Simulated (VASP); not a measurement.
# GeSe in VASP: further runs, part 2 of 2

VASP 6.6.1.

**3. Relaxation of the atoms, PBE+D3(BJ)**

Contents of INCAR:

```
SYSTEM = GeSe
PREC = Accurate ; ENCUT = 520
EDIFF = 1E-6 ; ISMEAR = 0
SIGMA = 0.03 ; LREAL = .False.
LASPH = .True. ; NELM = 80
ALGO = Normal ; ISIF = 2
LWAVE = .False. ; LCHARG = .False.
LDIPOL = .True. ; IDIPOL = 3
DIPOL = 0.5 0.5 0.500 ; GGA = PE
IVDW = 12 ; IBRION = 2
NSW = 80 ; EDIFFG = -0.02
KPAR = 4
```

Contents of KPOINTS:

```
regular mesh
0
Gamma
  7 6 1
  0 0 0
```

Contents of POSCAR:

```
GeSe
1.0
    3.8827660000      0.0000000000      0.0000000000
    0.0000000000      4.4200470000      0.0000000000
    0.0000000000      0.0000000000     28.7422258900
Ge Se
6 6
Direct
    0.2500000000      0.1124840000      0.2609401200
    0.7500000000      0.6124840000      0.3575450300
    0.2500000000      0.3875160000      0.4516975500
    0.7500000000      0.8875160000      0.5483024500
    0.2500000000      0.1124840000      0.6424549700
    0.7500000000      0.6124840000      0.7390598800
    0.7500000000      0.5018590000      0.2692239600
    0.2500000000      0.0018590000      0.3492611900
    0.7500000000      0.9981410000      0.4599813800
    0.2500000000      0.4981410000      0.5400186200
    0.7500000000      0.5018590000      0.6507388100
    0.2500000000      0.0018590000      0.7307760400
```

Potentials or basis: VASP PAW PBE potentials, release 64 (Ge_d, Se).

Started as:

```sh
$ cat potpaw_PBE.64/Ge_d/POTCAR potpaw_PBE.64/Se/POTCAR > POTCAR
$ mpirun -np 4 vasp_std > vasp.out
```

OUTCAR:

```text
SYSTEM = GeSe
   PREC = Accurate
   ENCUT = 520
   EDIFF = 1E-6
   ISMEAR = 0
   LREAL = .False.
   LASPH = .True.
   NELM = 80
   ISIF = 2
   GGA = PE
   IVDW = 12
   IBRION = 2
   NSW = 80
   EDIFFG = -0.02
 IVDW          = 12

 ion  position               nearest neighbor table
   1  0.250  0.112  0.261-   8 2.59   7 2.61   7 2.61
   2  0.750  0.612  0.358-   7 2.59   8 2.61   8 2.61
   3  0.250  0.388  0.452-  10 2.59   9 2.61   9 2.61
   4  0.750  0.888  0.548-   9 2.59  10 2.61  10 2.61
   5  0.250  0.112  0.642-  12 2.59  11 2.61  11 2.61
   6  0.750  0.612  0.739-  11 2.59  12 2.61  12 2.61
   7  0.750  0.502  0.269-   2 2.59   1 2.61   1 2.61
   8  0.250  0.002  0.349-   1 2.59   2 2.61   2 2.61
   9  0.750  0.998  0.460-   4 2.59   3 2.61   3 2.61
  10  0.250  0.498  0.540-   3 2.59   4 2.61   4 2.61
  11  0.750  0.502  0.651-   6 2.59   5 2.61   5 2.61
  12  0.250  0.002  0.731-   5 2.59   6 2.61   6 2.61

  LATTYP: Found a simple orthorhombic cell.
 ALAT       =     3.8827660000
 B/A-ratio  =     1.1383758383
 C/A-ratio  =     7.4025130255

  Lattice vectors:

 A1 = (   3.8827660000,   0.0000000000,   0.0000000000)
 A2 = (   0.0000000000,   4.4200470000,   0.0000000000)
 A3 = (   0.0000000000,   0.0000000000,  28.7422258900)

Analysis of symmetry for initial positions (statically):
=====================================================================
 Subroutine PRICEL returns:
 Original cell was already a primitive cell.

 Routine SETGRP: Setting up the symmetry group for a
 simple orthorhombic supercell.

 Subroutine GETGRP returns: Found  4 space group operations
 (whereof  1 operations were pure point group operations)
 out of a pool of  8 trial point group operations.

The static configuration has the point symmetry C_1 .
 The point group associated with its full space group is C_2v.

Analysis of symmetry for dynamics (positions and initial velocities):
[... 158 lines left out ...]
  volume of cell :      493.27
 maximum number of plane-waves:     13328
 NGX is ok and might be reduce to    30
   NGX = 15   NGY = 17   NGZ =107

--------------------------------------- Ionic step        1  -------------------------------------------

 number of electron     120.0000088 magnetization

 Free energy of the ion-electron system (eV)
  ---------------------------------------------------
  ext. energy  EPLUGINS =         0.00000000
  ---------------------------------------------------
  free energy    TOTEN  =       -50.64677335 eV

  energy without entropy =      -50.64677335  energy(sigma->0) =      -50.64677335

------------------------ aborting loop because EDIFF is reached ----------------------------------------

 Edisp (eV)   -3.77323

 E8    (eV) :    -1.6541
[... 135 lines left out ...]
  FREE ENERGIE OF THE ION-ELECTRON SYSTEM (eV)
  ---------------------------------------------------
  free  energy   TOTEN  =       -54.4316543246 eV

  energy  without entropy=      -54.4316543246  energy(sigma->0) =      -54.43165432

 dipolmoment           0.000000      0.000000      0.000000 electrons x Angstroem

[... ionic steps 4 to 7 ...]

--------------------------------------- Ionic step        8  -------------------------------------------

 number of electron     120.0000059 magnetization

------------------------ aborting loop because EDIFF is reached ----------------------------------------
[... 95 lines left out ...]
--------------------------------------- Ionic step       10  -------------------------------------------

 number of electron     120.0000073 magnetization

 dipolmoment           0.000000      0.000000     -0.000000 electrons x Angstroem

 Free energy of the ion-electron system (eV)
  ---------------------------------------------------
  ext. energy  EPLUGINS =         0.00000000
  ---------------------------------------------------
  free energy    TOTEN  =       -50.66888667 eV

  energy without entropy =      -50.66888667  energy(sigma->0) =      -50.66888667

 E-fermi :   0.5119     XC(G=0):  -6.0258

 val. band max:        0.3235000999   @ k =   0.0000   0.3333   0.0000
 cond. band min:       1.3994086334   @ k =   0.0000   0.0000   0.0000
 fundamental gap:      1.0759085335
 Fermi energy:         0.5118911536

 k-point     1 :       0.0000    0.0000    0.0000
  band No.  band energies     occupation
      1     -24.1998      2.00000
      2     -24.1998      2.00000
      3     -24.1998      2.00000
      4     -24.1998      2.00000
      5     -24.1770      2.00000
      6     -24.1744      2.00000
[... 1189 lines left out ...]
     71       5.2976      0.00000
     72       5.2976      0.00000

------------------------ aborting loop because EDIFF is reached ----------------------------------------

 vacuum level on the upper side and lower side of the slab       (xc-potential included)        -0.192        -0.192

 Edisp (eV)   -3.77714

 E8    (eV) :    -1.6560

  FORCE on cell =-STRESS in cart. coord.  units (eV):
  Direction    XX          YY          ZZ          XY          YZ          ZX
  --------------------------------------------------------------------------------------
  -------------------------------------------------------------------------------------
  Total      -0.20330    -0.69459    -0.01890     0.00000     0.00000     0.00000
  in kB      -0.66033    -2.25605    -0.06140     0.00000     0.00000     0.00000
  external pressure =       -0.99 kB  Pullay stress =        0.00 kB
[... 27 lines left out ...]
  FREE ENERGIE OF THE ION-ELECTRON SYSTEM (eV)
  ---------------------------------------------------
  free  energy   TOTEN  =       -54.4460304644 eV

  energy  without entropy=      -54.4460304644  energy(sigma->0) =      -54.44603046

 reached required accuracy - stopping structural energy minimisation

 vacuum level on the upper side and lower side of the slab         4.826         4.826
```

OSZICAR:

```text
N       E                     dE             d eps       ncg     rms          rms(c)
DAV:   1     0.143681816239E+04    0.14368E+04   -0.54452E+04  3072   0.273E+03
DAV:   2     0.238155820360E+03   -0.11987E+04   -0.11545E+04  2376   0.807E+02
[... 108 lines left out ...]
   9 F= -.54445849E+02 E0= -.54445849E+02  d E =-.538670E-02
       N       E                     dE             d eps       ncg     rms          rms(c)
DAV:   1    -0.506687498782E+02   -0.17626E-04   -0.43737E-02  2464   0.833E-01    0.464E-02
DAV:   2    -0.506688832363E+02   -0.13336E-03   -0.14931E-03  3152   0.158E-01    0.141E-02
DAV:   3    -0.506688867662E+02   -0.35299E-05   -0.62297E-05  2984   0.357E-02    0.112E-02
DAV:   4    -0.506688866711E+02    0.95104E-07   -0.30266E-06  2184   0.122E-02
  10 F= -.54446030E+02 E0= -.54446030E+02  d E =-.181165E-03
```

Wall time 20 min (4 MPI ranks of Intel Xeon 6975P-C (Granite Rapids), shared host); peak memory 0.85 GiB.

What came out:

- Free energy: -54.4460 eV
- Energy gained by relaxing: 2.2 meV/atom
- Ionic steps: 10
- Largest force after relaxing: 0.014 eV/Å
- Band gap on the k mesh: 1.08 eV, indirect (least direct gap 1.24 eV)
- Dispersion energy per atom: -0.315 eV

Forces in eV/Å, atoms in the order of the input:
```
Ge   0.000  0.005  0.000
Ge   0.000 -0.003 -0.005
Ge   0.000  0.006  0.005
Ge   0.000  0.006 -0.005
Ge   0.000 -0.003  0.005
Ge   0.000  0.005  0.000
Se   0.000  0.003 -0.004
Se   0.000 -0.014  0.001
Se   0.000  0.003 -0.001
Se   0.000  0.003  0.001
Se   0.000 -0.014 -0.001
Se   0.000  0.003  0.004
```

Step by step:
| step | energy change (eV) | largest force (eV/Å) | pressure (GPa) |
| --- | --- | --- | --- |
| 1 | 0.0000 | 0.2798 | -0.21 |
| 2 | -0.0083 | 0.1703 | -0.17 |
| 3 | -0.0117 | 0.1101 | -0.12 |
| 4 | -0.0144 | 0.1033 | -0.11 |
| 5 | -0.0195 | 0.0862 | -0.09 |
| 6 | -0.0167 | 0.2091 | -0.01 |
| 7 | -0.0205 | 0.1256 | -0.05 |
| 8 | -0.0231 | 0.0915 | -0.07 |
| 9 | -0.0259 | 0.0309 | -0.12 |
| 10 | -0.0260 | 0.0142 | -0.10 |

Final structure:
```xyz
12
Lattice="3.8828 0.0000 0.0000 0.0000 4.4200 0.0000 0.0000 0.0000 28.7422" Properties=species:S:1:pos:R:3 pbc="T T T"
Ge    0.9707    0.4723    7.5789
Ge    2.9121    2.7017   10.2241
Ge    0.9707    1.7166   12.9845
Ge    2.9121    3.9266   15.7578
Ge    0.9707    0.4916   18.5181
Ge    2.9121    2.6824   21.1633
Se    2.9121    2.2231    7.6875
Se    0.9707    0.0272   10.0786
Se    2.9121    4.4146   13.2220
Se    0.9707    2.2046   15.5202
Se    2.9121    2.2373   18.6637
Se    0.9707    0.0131   21.0547
```

Levels at points of the mesh, in eV from the valence-band top:
```
           k point  band 58  band 59  band 60  band 61  band 62  band 63
(0.00, 0.00, 0.00)    -0.65    -0.39    -0.19     1.08     1.98     2.60
(0.00, 0.50, 0.00)    -0.44    -0.29    -0.29     1.34     1.34     1.74
```

**4. Single point, PBE+D3(BJ)**

Contents of INCAR:

```
  PREC = Accurate
  ENCUT = 520
  EDIFF = 1E-6
  ISMEAR = 0
  SIGMA = 0.03
  LREAL = F
  LASPH = T
  NELM = 80
  ALGO = Fast
  ISIF = 2
  LWAVE = F
  LCHARG = F
  LDIPOL = T
  IDIPOL = 3
  DIPOL = 0.5 0.5 0.500
  GGA = PE
  IVDW = 12
  NBANDS = 72
  LVHAR = T
  LVACPOTAV = T
  ICORELEVEL = 1
  KPAR = 4
```

Contents of KPOINTS:

```
Automatic mesh
0
Gamma
  7 6 1
```

Contents of POSCAR:

```
GeSe                                    
1.0
    3.8827660000      0.0000000000      0.0000000000
    0.0000000000      4.4200470000      0.0000000000
    0.0000000000      0.0000000000     28.7422258900
  Ge              Se            
     6     6
Direct
     0.2500000000000000    0.1068637710244960    0.2636862333020977
     0.7500000000000000    0.6112280666083932    0.3557165245556230
     0.2500000000000000    0.3883589520900825    0.4517556505079475
     0.7500000000000000    0.8883589520900823    0.5482443494920525
     0.2500000000000000    0.1112280666083932    0.6442834754443768
     0.7500000000000000    0.6068637710244958    0.7363137666979024
     0.7500000000000000    0.5029615239429490    0.2674638256774192
     0.2500000000000000    0.0061603004314255    0.3506537255319705
     0.7500000000000000    0.9987703859026589    0.4600202179867595
     0.2500000000000000    0.4987703859026589    0.5399797820132403
     0.7500000000000000    0.5061603004314255    0.6493462744680295
     0.2500000000000000    0.0029615239429491    0.7325361743225807
```

Potentials or basis: VASP PAW PBE potentials, release 64 (Ge_d, Se).

Started as:

```sh
$ cat potpaw_PBE.64/Ge_d/POTCAR potpaw_PBE.64/Se/POTCAR > POTCAR
$ mpirun -np 4 vasp_std > vasp.out
```

OUTCAR:

```text
PREC = Accurate
   ENCUT = 520
   EDIFF = 1E-6
   ISMEAR = 0
   LREAL = F
   LASPH = T
   NELM = 80
   ISIF = 2
   GGA = PE
   IVDW = 12
 IVDW          = 12

 ion  position               nearest neighbor table
   1  0.250  0.107  0.264-   8 2.54   7 2.62   7 2.62
   2  0.750  0.611  0.356-   7 2.58   8 2.61   8 2.61
   3  0.250  0.388  0.452-  10 2.58   9 2.61   9 2.61
   4  0.750  0.888  0.548-   9 2.58  10 2.61  10 2.61
   5  0.250  0.111  0.644-  12 2.58  11 2.61  11 2.61
   6  0.750  0.607  0.736-  11 2.54  12 2.62  12 2.62
   7  0.750  0.503  0.267-   2 2.58   1 2.62   1 2.62
   8  0.250  0.006  0.351-   1 2.54   2 2.61   2 2.61
   9  0.750  0.999  0.460-   4 2.58   3 2.61   3 2.61
  10  0.250  0.499  0.540-   3 2.58   4 2.61   4 2.61
  11  0.750  0.506  0.649-   6 2.54   5 2.61   5 2.61
  12  0.250  0.003  0.733-   5 2.58   6 2.62   6 2.62

  LATTYP: Found a simple orthorhombic cell.
 ALAT       =     3.8827660000
 B/A-ratio  =     1.1383758383
 C/A-ratio  =     7.4025130255

  Lattice vectors:

 A1 = (   3.8827660000,   0.0000000000,   0.0000000000)
 A2 = (   0.0000000000,   4.4200470000,   0.0000000000)
 A3 = (   0.0000000000,   0.0000000000,  28.7422258900)

Analysis of symmetry for initial positions (statically):
=====================================================================
 Subroutine PRICEL returns:
 Original cell was already a primitive cell.

 Routine SETGRP: Setting up the symmetry group for a
 simple orthorhombic supercell.

 Subroutine GETGRP returns: Found  4 space group operations
 (whereof  1 operations were pure point group operations)
 out of a pool of  8 trial point group operations.

The static configuration has the point symmetry C_1 .
 The point group associated with its full space group is C_2v.

[... 180 lines left out ...]
   1-  1s -10954.5775  2s  -1366.3107  2p  -1193.1845  3s   -163.2254  3p   -110.3571

   2-  1s -10954.6768  2s  -1366.4028  2p  -1193.2772  3s   -163.3217  3p   -110.4535

   3-  1s -10954.6506  2s  -1366.3772  2p  -1193.2515  3s   -163.2967  3p   -110.4285
[... 7 lines left out ...]
   7-  1s -12497.1589  2s  -1600.6608  2p  -1407.0114  3s   -207.3237  3p   -146.7942
       3d    -46.9778
   8-  1s -12497.2684  2s  -1600.7739  2p  -1407.1238  3s   -207.4493  3p   -146.9202
       3d    -47.1047
   9-  1s -12497.2197  2s  -1600.7244  2p  -1407.0744  3s   -207.3955  3p   -146.8663
       3d    -47.0506
  10-  1s -12497.2197  2s  -1600.7244  2p  -1407.0744  3s   -207.3955  3p   -146.8663
       3d    -47.0506
  11-  1s -12497.2684  2s  -1600.7739  2p  -1407.1238  3s   -207.4493  3p   -146.9202
       3d    -47.1047
  12-  1s -12497.1589  2s  -1600.6608  2p  -1407.0114  3s   -207.3237  3p   -146.7942
       3d    -46.9778

 E-fermi :   0.5143     XC(G=0):  -6.0208

 val. band max:        0.3228442296   @ k =   0.0000   0.3333   0.0000
 cond. band min:       1.3987573865   @ k =   0.0000   0.0000   0.0000
 fundamental gap:      1.0759131569
 Fermi energy:         0.5142873697

 k-point     1 :       0.0000    0.0000    0.0000
  band No.  band energies     occupation
      1     -24.2004      2.00000
      2     -24.2004      2.00000
      3     -24.2003      2.00000
      4     -24.2003      2.00000
      5     -24.1776      2.00000
      6     -24.1750      2.00000
[... 1189 lines left out ...]
     71       5.2984      0.00000
     72       5.3005      0.00000

------------------------ aborting loop because EDIFF is reached ----------------------------------------

 Edisp (eV)   -3.77714

 E8    (eV) :    -1.6560

  FORCE on cell =-STRESS in cart. coord.  units (eV):
  Direction    XX          YY          ZZ          XY          YZ          ZX
  --------------------------------------------------------------------------------------
  -------------------------------------------------------------------------------------
  Total      -0.21642    -0.70976    -0.03994     0.00000     0.00000     0.00000
  in kB      -0.70295    -2.30534    -0.12973     0.00000     0.00000     0.00000
  external pressure =       -1.05 kB  Pullay stress =        0.00 kB

 VOLUME and BASIS-vectors are now :
 -----------------------------------------------------------------------------
  energy-cutoff  :      520.00
  volume of cell :      493.27
      direct lattice vectors                 reciprocal lattice vectors
     3.882766000  0.000000000  0.000000000     0.257548356  0.000000000  0.000000000
     0.000000000  4.420047000  0.000000000     0.000000000  0.226241938  0.000000000
     0.000000000  0.000000000 28.742225890     0.000000000  0.000000000  0.034792017

 POSITION                                       TOTAL-FORCE (eV/Angst)
 -----------------------------------------------------------------------------------
      0.97069      0.47234      7.57893         0.000000      0.005138      0.001111
      2.91207      2.70166     10.22408        -0.000000     -0.002876     -0.004673
      0.97069      1.71656     12.98446        -0.000000      0.006895      0.005429
      2.91207      3.92659     15.75776        -0.000000      0.006895     -0.005429
      0.97069      0.49163     18.51814        -0.000000     -0.002876      0.004673
      2.91207      2.68237     21.16330         0.000000      0.005138     -0.001111
      2.91207      2.22311      7.68751         0.000000      0.002581     -0.003463
      0.97069      0.02723     10.07857         0.000000     -0.014557      0.001082
      2.91207      4.41461     13.22201         0.000000      0.002818     -0.000668
      0.97069      2.20459     15.52022         0.000000      0.002818      0.000668
      2.91207      2.23725     18.66366         0.000000     -0.014557     -0.001082
      0.97069      0.01309     21.05472         0.000000      0.002581      0.003463
 -----------------------------------------------------------------------------------
    total drift:                                0.000000      0.001489     -0.000021

  FREE ENERGIE OF THE ION-ELECTRON SYSTEM (eV)
  ---------------------------------------------------
  free  energy   TOTEN  =       -54.4460324224 eV

  energy  without entropy=      -54.4460324224  energy(sigma->0) =      -54.44603242

 vacuum level on the upper side and lower side of the slab         5.000         5.000
```

OSZICAR:

```text
N       E                     dE             d eps       ncg     rms          rms(c)
DAV:   1     0.143661461443E+04    0.14366E+04   -0.54546E+04  3056   0.273E+03
DAV:   2     0.239715551754E+03   -0.11969E+04   -0.11549E+04  2392   0.805E+02
DAV:   3    -0.245040033254E+02   -0.26422E+03   -0.25775E+03  2960   0.224E+02
[... 15 lines left out ...]
RMM:  19    -0.506688699439E+02   -0.39229E-04   -0.35526E-06  2247   0.665E-03    0.225E-03
RMM:  20    -0.506688801693E+02   -0.10225E-04   -0.12542E-06  1867   0.483E-03    0.858E-04
RMM:  21    -0.506688864240E+02   -0.62547E-05   -0.10621E-06  1813   0.398E-03    0.446E-04
RMM:  22    -0.506688882838E+02   -0.18598E-05   -0.79032E-07  1755   0.349E-03    0.845E-05
RMM:  23    -0.506688886290E+02   -0.34523E-06   -0.35035E-07  1578   0.291E-03
   1 F= -.54446032E+02 E0= -.54446032E+02  d E =-.166211E-20
```

stdout:

```text
POSCAR found type information on POSCAR GeSe
 POSCAR found :  2 types and      12 ions
 scaLAPACK will be used
 LDA part: xc-table for (Slater+PW92), standard interpolation
 POSCAR, INCAR and KPOINTS ok, starting setup
 FFT: planning ... GRIDC
 FFT: planning ... GRID_SOFT
 FFT: planning ... GRID
 WAVECAR not read
 entering main loop
WARNING in EDDRMM: call to ZHEGV failed, returncode =   6  3     66
 -----------------------------------------------------------------------------
|                                                                             |
|           W    W    AA    RRRRR   N    N  II  N    N   GGGG   !!!           |
|           W    W   A  A   R    R  NN   N  II  NN   N  G    G  !!!           |
|           W    W  A    A  R    R  N N  N  II  N N  N  G       !!!           |
|           W WW W  AAAAAA  RRRRR   N  N N  II  N  N N  G  GGG   !            |
|           WW  WW  A    A  R   R   N   NN  II  N   NN  G    G                |
|           W    W  A    A  R    R  N    N  II  N    N   GGGG   !!!           |
|                                                                             |
|     Did not find any points to average over, which means that no vacuum     |
|     field-free region was found. Please increase the size of  your cell     |
|     in the dimension of the dipole correction to obtain accurate            |
|     workfunction values.                                                    |
|                                                                             |
 -----------------------------------------------------------------------------
```

It took 5.9 min on 4 MPI ranks of Intel Xeon 6975P-C (Granite Rapids), shared host; peak memory 0.76 GiB.

Results:

```yaml
Free_energy: -54.4460 eV
Largest_force: 0.015 eV/Å
Band_gap_on_the_k_mesh: 1.08 eV, indirect (least direct gap 1.24 eV)
Dispersion_energy_per_atom: -0.315 eV
Ionisation_potential_of_the_upper_face: 4.68 eV
```

Forces in eV/Å, atoms in the order of the input:
```
Ge   0.000  0.005  0.001
Ge   0.000 -0.003 -0.005
Ge   0.000  0.007  0.005
Ge   0.000  0.007 -0.005
Ge   0.000 -0.003  0.005
Ge   0.000  0.005 -0.001
Se   0.000  0.003 -0.003
Se   0.000 -0.015  0.001
Se   0.000  0.003 -0.001
Se   0.000  0.003  0.001
Se   0.000 -0.015 -0.001
Se   0.000  0.003  0.003
```

Core levels (eV, on the scale of the bands):
| atom | levels |
| --- | --- |
| 1 Ge | 1s -10954.6, 2s -1366.3, 2p -1193.2, 3s -163.2, 3p -110.4 |
| 2 Ge | 1s -10954.7, 2s -1366.4, 2p -1193.3, 3s -163.3, 3p -110.5 |
| 3 Ge | 1s -10954.7, 2s -1366.4, 2p -1193.3, 3s -163.3, 3p -110.4 |
| 4 Ge | 1s -10954.7, 2s -1366.4, 2p -1193.3, 3s -163.3, 3p -110.4 |
| 5 Ge | 1s -10954.7, 2s -1366.4, 2p -1193.3, 3s -163.3, 3p -110.5 |
| 6 Ge | 1s -10954.6, 2s -1366.3, 2p -1193.2, 3s -163.2, 3p -110.4 |
